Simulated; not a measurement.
Starting structure, (012) slab as cut from the bulk (Ti2O3, R-3c (No. 167), (0 1 2) face):

```yaml
crystal:
  lattice:
    - [5.10059, 0.00000, 0.00000]
    - [0.00000, 5.51995, 0.00000]
    - [0.00000, 0.00000, 23.87526]
  atoms:
    - { symbol: O, position: [0.65612, 0.90324, 0.31413] }
    - { symbol: O, position: [0.84388, 0.40324, 0.31413] }
    - { symbol: O, position: [0.15612, 0.74293, 0.37290] }
    - { symbol: O, position: [0.34388, 0.24293, 0.37290] }
    - { symbol: Ti, position: [0.00000, 0.40520, 0.39195] }
    - { symbol: Ti, position: [0.50000, 0.90520, 0.39195] }
    - { symbol: O, position: [0.68776, 0.60963, 0.42176] }
    - { symbol: O, position: [0.81224, 0.10963, 0.42176] }
    - { symbol: Ti, position: [0.00000, 0.81406, 0.45157] }
    - { symbol: Ti, position: [0.50000, 0.31406, 0.45157] }
    - { symbol: O, position: [0.15612, 0.47633, 0.47062] }
    - { symbol: O, position: [0.34388, 0.97633, 0.47062] }
    - { symbol: O, position: [0.65612, 0.31601, 0.52938] }
    - { symbol: O, position: [0.84388, 0.81601, 0.52938] }
    - { symbol: Ti, position: [0.50000, 0.97829, 0.54843] }
    - { symbol: Ti, position: [0.00000, 0.47829, 0.54843] }
    - { symbol: O, position: [0.18776, 0.18271, 0.57824] }
    - { symbol: O, position: [0.31224, 0.68271, 0.57824] }
    - { symbol: Ti, position: [0.50000, 0.38714, 0.60805] }
    - { symbol: Ti, position: [0.00000, 0.88714, 0.60805] }
    - { symbol: O, position: [0.65612, 0.04942, 0.62710] }
    - { symbol: O, position: [0.84388, 0.54942, 0.62710] }
    - { symbol: O, position: [0.15612, 0.88910, 0.68587] }
    - { symbol: O, position: [0.34388, 0.38910, 0.68587] }
```

Method: DFT PBE, scalar-relativistic, plane waves, PAW. Settings: cutoff 420 eV, Γ-centred mesh 7×6×1 on the computed 24-atom cell, Gaussian smearing of 0.10 eV; no spin polarisation. A dipole correction removes the field between periodic images along c.

All atoms are free. The cell is fixed. Force threshold 0.02 eV/Å.

```
step E − E_final (eV) largest force (eV/Å)
   1            13.973                 8.139
   2             5.815                 6.560
   3             4.191                 9.097
   4             0.989                 1.151
   5             0.188                 0.417
   6             0.024                 0.237
   7             0.071                 0.512
   8             0.003                 0.043
   9             0.000                 0.040
  10             0.000                 0.011
```

Task: What is the final structure?

Result:
```yaml
crystal:
  lattice:
    - [5.10059, 0.00000, 0.00000]
    - [0.00000, 5.51995, 0.00000]
    - [0.00000, 0.00000, 23.87526]
  atoms:
    - { symbol: O, position: [0.59370, 0.84994, 0.30687] }
    - { symbol: O, position: [0.90630, 0.34994, 0.30687] }
    - { symbol: O, position: [0.16908, 0.71789, 0.38447] }
    - { symbol: O, position: [0.33092, 0.21789, 0.38447] }
    - { symbol: Ti, position: [0.98964, 0.38704, 0.37091] }
    - { symbol: Ti, position: [0.51036, 0.88704, 0.37091] }
    - { symbol: O, position: [0.69481, 0.58643, 0.41543] }
    - { symbol: O, position: [0.80519, 0.08643, 0.41543] }
    - { symbol: Ti, position: [0.01833, 0.84541, 0.44958] }
    - { symbol: Ti, position: [0.48167, 0.34541, 0.44958] }
    - { symbol: O, position: [0.18976, 0.49921, 0.48166] }
    - { symbol: O, position: [0.31024, 0.99921, 0.48166] }
    - { symbol: O, position: [0.68976, 0.29314, 0.51833] }
    - { symbol: O, position: [0.81024, 0.79314, 0.51833] }
    - { symbol: Ti, position: [0.51833, 0.94693, 0.55042] }
    - { symbol: Ti, position: [0.98167, 0.44693, 0.55042] }
    - { symbol: O, position: [0.19481, 0.20591, 0.58457] }
    - { symbol: O, position: [0.30519, 0.70591, 0.58457] }
    - { symbol: Ti, position: [0.48964, 0.40530, 0.62909] }
    - { symbol: Ti, position: [0.01036, 0.90530, 0.62909] }
    - { symbol: O, position: [0.66908, 0.07445, 0.61553] }
    - { symbol: O, position: [0.83092, 0.57445, 0.61553] }
    - { symbol: O, position: [0.09370, 0.94241, 0.69313] }
    - { symbol: O, position: [0.40630, 0.44241, 0.69313] }
```

Cost: 1 run of about 33 core-minutes, on Intel Xeon Platinum 8259CL (Skylake/Cascade Lake) (shared hosts).